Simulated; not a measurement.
PtSeS (P3m1) from a database of computed structures: a single-point calculation in a PAW code (PBE). The cell was relaxed with r2SCAN+rVV10 and then strained (uniaxial -1.35 % along z, other directions held), with the atoms relaxed again with r2SCAN+rVV10; k points keep the names of the unstrained zone.

```yaml
crystal:
  lattice:
    - [3.6419183346, 0.0, 0.0]
    - [-1.8209591673, 3.1539937962, 0.0]
    - [0.0, 0.0, 5.1022770293]
  atoms:
    - { symbol: Pt, position: [0.3333333333, 0.6666666667, 0.0080636373] }
    - { symbol: Se, position: [0.0, 0.0, 0.7487497068] }
    - { symbol: S, position: [0.6666666667, 0.3333333333, 0.2431866559] }
kpoints:
  mp_grid: { grid: [12, 12, 6] }
  band_path:
    path:
      - [0.0, 0.0, 0.0]
      - [0.5, 0.0, 0.0]
      - [0.3333333333, 0.3333333333, 0.0]
      - [0.0, 0.0, 0.5]
      - [0.5, 0.0, 0.5]
      - [0.3333333333, 0.3333333333, 0.5]
      - [0.0, 0.25, 0.3333333333]
      - [0.0, 0.28776, 0.292969]
    npoints: 1
hamiltonian:
  xc: pbe
scf:
  occupations: { method: fermi_dirac, width: 0.02 }
  n_extra_bands: 4
output:
  forces: true
  stress: true
  eigenvalues: true
```

Some lines of the output have been replaced by numbered gaps.
```
Pseudopotential: Pt, paw, valence charge 18, recommended cutoff 420 eV (normal)
Pseudopotential: Se, paw, valence charge 16, recommended cutoff 420 eV (normal)
Pseudopotential: S, paw, valence charge 6, recommended cutoff 420 eV (normal)
Functional definition: PBE
Crystal: 3 atoms, lattice volume = 58.608 Å³
[1]
Bands: 24, of which v1, the nominal top of the filled ones, is band 20 counted from 1 (19 counted from 0)
Symmetry: 6 space group operations
Space group: P3m1 (ITA 156)
k-points: 100 of 864 (time reversal used)
SCF converged after 7 iterations
Free energy (F): -18895.204663 eV
Internal energy: -18895.204588 eV  (E = F + TS)
E sigma→0 (E₀):  -18895.204625 eV
Entropy (-TS):   -0.000076 eV (-0.025 meV/atom)
[2]
--- Forces (eV/Å), atoms counted from 1 ---
[3]
--- Stress (GPa, compression-positive) ---
        4.687844       0.000000       0.000000
        0.000000       4.687844       0.000000
        0.000000       0.000000       3.047020
  P = ⅓ Tr σ = 4.1409 GPa (41.409 kbar)
--- Band table (eV; the first three rows and the last of 100) ---
[4]
```

The rows of the band table are 0: (0, 0, 0) = Γ, 1: (0, 0, 1/6), 2: (0, 0, 1/3), 99: (1/3, 1/3, -1/2) = H.

**Question.** What stood in the gaps? They hold the forces, the Fermi energy and the band table, cutoff and plane waves at Γ.

**Answer.**
```
[1]
Basis set: ecut = 420 eV, 1145 PW (Γ)
[2]
Fermi energy:    12.156721 eV
[3]
  atom   1  Pt      0.00000      0.00000      0.09153
  atom   2  Se      0.00000      0.00000    -0.18231
  atom   3  S       0.00000      0.00000      0.09079
[4]
  k-point 0: bands = […, 8.1078, 8.1078, 9.6097, 10.9206, 10.9206, 12.1400, 13.6938, 13.6938, 16.0698, 16.7209]
  k-point 1: bands = […, 8.1011, 8.1011, 9.5701, 10.8289, 10.8289, 11.6525, 13.8628, 13.8628, 16.2731, 17.2278]
  k-point 2: bands = […, 8.0882, 8.0882, 9.3813, 10.6626, 10.6626, 10.8296, 14.2032, 14.2032, 16.7782, 18.1294]
  k-point 99: bands = […, 7.4817, 7.6943, 7.9673, 8.5361, 9.6755, 9.8247, 13.6857, 14.1853, 18.4571, 19.3871]
```
The trailing digits, and the zero of the energies, depend on the potentials and thresholds.

With PBE the valence top at Γ and the conduction bottom at k = (0, 0.288, 0.293) reach the same energy, so the least gap is zero; the least direct gap is 0.55 eV. The gap is the least over the mesh and the extra points. With the atoms held, the mean pressure is +4.14 GPa (compression positive). The largest force is 0.18 eV/Å.

Run as `dft run input.yaml --threads 4 --pin off --max-ram 4608MiB --backend cpu --events-out ev --progress --plain --runs-dir out`. It took 5.5 s on 4 threads of Intel(R) Xeon(R) Processor @ 2.70GHz (shared host), load about 0.9 per core; peak host memory 0.51 GiB.

No spin polarisation and no zero-point or thermal motion.

Spin-orbit coupling is left out, which matters wherever the heavy atoms make up the band edges.
